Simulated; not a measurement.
## Cr3Os, settings compared

Input:

```yaml
crystal:
  lattice:
    - [4.694916, 0.0, 0.0]
    - [0.0, 4.694916, 0.0]
    - [0.0, 0.0, 4.694916]
  atoms:
    - { symbol: Os, position: [0.0, 0.0, 0.0] }
    - { symbol: Os, position: [0.5, 0.5, 0.5] }
    - { symbol: Cr, position: [0.25, 0.0, 0.5] }
    - { symbol: Cr, position: [0.5, 0.75, 0.0] }
    - { symbol: Cr, position: [0.75, 0.0, 0.5] }
    - { symbol: Cr, position: [0.5, 0.25, 0.0] }
    - { symbol: Cr, position: [0.0, 0.5, 0.75] }
    - { symbol: Cr, position: [0.0, 0.5, 0.25] }
  symmetry: { tolerance: 0.0003 }
kpoints:
  mp_grid: { grid: [4, 4, 4], shift: [0, 0, 0] }
magnetization:
  spin_polarized: false
scf:
  occupations: { method: fermi_dirac }
hamiltonian:
  pseudopotentials: { kind: paw }
  xc: r2scan
basis:
  ecutwfc: 500
output:
  forces: true
  stress: true
  eigenvalues: true
relax:
  max_steps: 40
  cell: {}
```

Run with:

```bash
dft run input.yaml --threads 1 --pin off --max-ram 2560MiB --backend cpu --events-out ev --progress --plain --runs-dir out
```

Origin of the cell: a database entry, scaled a little.

The smearing width isn't typed, so it takes its default of 0.1 eV.

Output of this run (shortened):

```
SCF iter   1: F=—  HF=-43089.670873 eV  Δρ=3.16e-2  dr2=1.34e0  dr2_τ=1.89e-1
SCF iter   2: F=—  HF=-43089.649372 eV  Δρ=2.80e-2  dr2=1.06e0  dr2_τ=1.91e-1
SCF iter   3: F=—  HF=-43089.556353 eV  Δρ=6.25e-3  dr2=1.10e-2  dr2_τ=1.81e-3
SCF iter   4: F=—  HF=-43089.566407 eV  Δρ=1.44e-3  dr2=1.79e-3  dr2_τ=6.79e-5
SCF iter   5: F=—  HF=-43089.566271 eV  Δρ=5.97e-4  dr2=3.12e-4  dr2_τ=1.51e-5
SCF iter   6: F=—  HF=-43089.566248 eV  Δρ=2.45e-4  dr2=6.44e-5  dr2_τ=3.50e-6
SCF iter   7: F=—  HF=-43089.566245 eV  Δρ=3.01e-5  dr2=7.56e-7  dr2_τ=2.12e-8
SCF iter   8: F=—  HF=-43089.566246 eV  Δρ=1.41e-5  dr2=2.75e-7  dr2_τ=1.40e-8
SCF iter   9: F=-43089.566246 eV  HF=-43089.566246 eV  Δρ=5.12e-6  dr2=2.89e-8  dr2_τ=6.85e-10
relax step   1: F+E_penalty+E_count = -43089.566245 eV  Δ(F+E_penalty+E_count) = +0.000e0 eV  max|allowed force component| = 1.503e-17 eV/Å  Δτ_max = 0.0000 Å  P = -14.066 GPa  Ω = 103.486 Å³ […]
relax step   2: F+E_penalty+E_count = -43089.764585 eV  Δ(F+E_penalty+E_count) = -1.983e-1 eV  max|allowed force component| = 4.640e-17 eV/Å  Δτ_max = 0.0000 Å  P = +6.921 GPa  Ω = 96.202 Å³ […]
relax step   3: F+E_penalty+E_count = -43089.807296 eV  Δ(F+E_penalty+E_count) = -4.271e-2 eV  max|allowed force component| = 4.293e-17 eV/Å  Δτ_max = 0.0000 Å  P = -0.584 GPa  Ω = 98.488 Å³ […]
relax step   4: F+E_penalty+E_count = -43089.807749 eV  Δ(F+E_penalty+E_count) = -4.529e-4 eV  max|allowed force component| = 5.349e-17 eV/Å  Δτ_max = 0.0000 Å  P = -0.018 GPa  Ω = 98.307 Å³ […]
relax step   5: F+E_penalty+E_count = -43089.804866 eV  Δ(F+E_penalty+E_count) = +2.883e-3 eV  max|allowed force component| = 1.051e-16 eV/Å  Δτ_max = 0.0000 Å  P = -0.036 GPa  Ω = 98.307 Å³  stress off target by 3.65e-2 GPa […]
SCF 5 converged in 7 iterations: F = -43089.804866 eV  dr2 = 5.83e-12
basis re-selected at this cell: Δ(F+E_penalty+E_count) = +2.883e-3 eV, ΔP = -0.018 GPa vs the last step (what re-selecting the basis moved, of the pressure what is left beyond the Pulay corre […]
SCF converged after 7 iterations
Free energy (F): -43089.804866 eV
Harris-Foulkes:  -43089.804866 eV  (|F-HF|=0.00e0)
Internal energy: -43089.478904 eV  (E = F + TS)
E sigma→0 (E₀):  -43089.641885 eV
Entropy (-TS):   -0.325962 eV (-40.745 meV/atom)
Fermi energy:    21.036335 eV
--- Per-component energies (eV) ---
  E_band       = -1154.837634
  E_kinetic    = 3186.011776
  E_local      = -8759.109363  (includes V_loc(G=0)·N_el)
  E_nonlocal   = 470.724789
  E_hartree    = 3790.253271
  E_xc         = -1334.105032
  E_vxc        = -1833.600679  (∫ρ·V_xc dr)
  E_paw        = -25290.617919  (= ΣΔE_a)
  E_vpaw       = -1912.143426  (= ΣTr[D̂ρ^β])
  E_aug_tail   = 0.000984  (compensation charges beyond the density's cutoff)
  E_vtau       = 112.771645  (kinetic-family band-sum trace: ∫τ·v_τ [+ j·A + Jᵃ·Aᵃ] dr)
  E_ewald      = -15150.233420
  E_core_change = -2.403990  (= ΣΔE_core)
  E_smearing   = -0.325962  (= −TS)
  Σ components = -43089.804866   (vs F -43089.804866, Δ=0.00e0)
--- Forces (eV/Å), atoms counted from 1 ---
  atom   1  Os    -0.000000     0.000000     0.000000
  atom   2  Os    -0.000000     0.000000     0.000000
  atom   3  Cr    -0.000000     0.000000    -0.000000
  atom   4  Cr     0.000000     0.000000    -0.000000
  atom   5  Cr    -0.000000    -0.000000     0.000000
  atom   6  Cr    -0.000000    -0.000000     0.000000
  atom   7  Cr    -0.000000     0.000000     0.000000
  atom   8  Cr     0.000000    -0.000000    -0.000000
  max |Σ_I F_I| component: 4.74e-17 eV/Å
--- Stress (GPa, compression-positive) ---
       -0.036473      -0.000000       0.000000
       -0.000000      -0.036473      -0.000000
        0.000000      -0.000000      -0.036473
  P = ⅓ Tr σ = -0.0365 GPa (-0.365 kbar)
--- Relaxed structure (4 steps of the walk, 4 accepted, 1 SCFs on fresh bases) ---
  F+E_penalty+E_count = -43089.804866 eV   max|allowed force component| = 1.051e-16 eV/Å   (the final SCF, on the basis selected at the relaxed cell)
  cell:  # Å, volume = 98.3066 Å³
    - [4.615240, 0.0, 0.0]
    - [0.0, 4.615240, 0.0]
    - [0.0, 0.0, 4.615240]
  atoms:
    - { symbol: Os, position: [0.0, 0.0, 0.0] }
    - { symbol: Os, position: [0.5, 0.5, 0.5] }
    - { symbol: Cr, position: [0.25, 0.0, 0.5] }
    - { symbol: Cr, position: [0.5, 0.75, 0.0] }
    - { symbol: Cr, position: [0.75, 0.0, 0.5] }
    - { symbol: Cr, position: [0.5, 0.25, 0.0] }
    - { symbol: Cr, position: [0.0, 0.5, 0.75] }
    - { symbol: Cr, position: [0.0, 0.5, 0.25] }
```

The same input was run again with these changes:

1. `basis.ecutwfc` 500 → "40.4 Ry"; `hamiltonian.xc` r2scan → pbesol
2. `hamiltonian.hubbard` default → { sites: [{ species: Cr, l: d, u_eff: 1.0 }], double_counting: fll }; `scf.mixing.preconditioner` default → resta
3. `scf.occupations.width` default → 0.025; `scf.convergence.dr2_threshold` default → 1.0e-05
4. `scf.lower_state_search` default → standard; `crystal.symmetry` { tolerance: 0.0003 } → { detect: false }; `kpoints.mp_grid.grid` [4, 4, 4] → [5, 5, 5]

```tsv
run	end	SCF iterations	volume (Å³/atom)	max force component (eV/Å)	moment (μB)	ΔE(σ→0) (meV/atom)
base	converged	34	12.29	0.000	–	0
1	converged	31	12.14	0.000	–	–
2	converged	36	12.31	0.000	–	–
3	converged	24	12.28	0.000	–	-1.88
4	cut by time	27	–	–	–	–
```

Energies are compared only where functional, datasets, charge and starting cell are the same.

Caveats of the base run: no spin polarisation, so a magnetic state may lie lower; no spin-orbit coupling, though heavy elements are present; the k mesh is coarse if the cell is a metal; the relaxation held the start's symmetry, so the end may be a saddle point.

Run 3: the SCF threshold is loose for forces.

The base run took 64 s of wall time on 1 CPU thread(s) of a shared host, from the program's own first density.
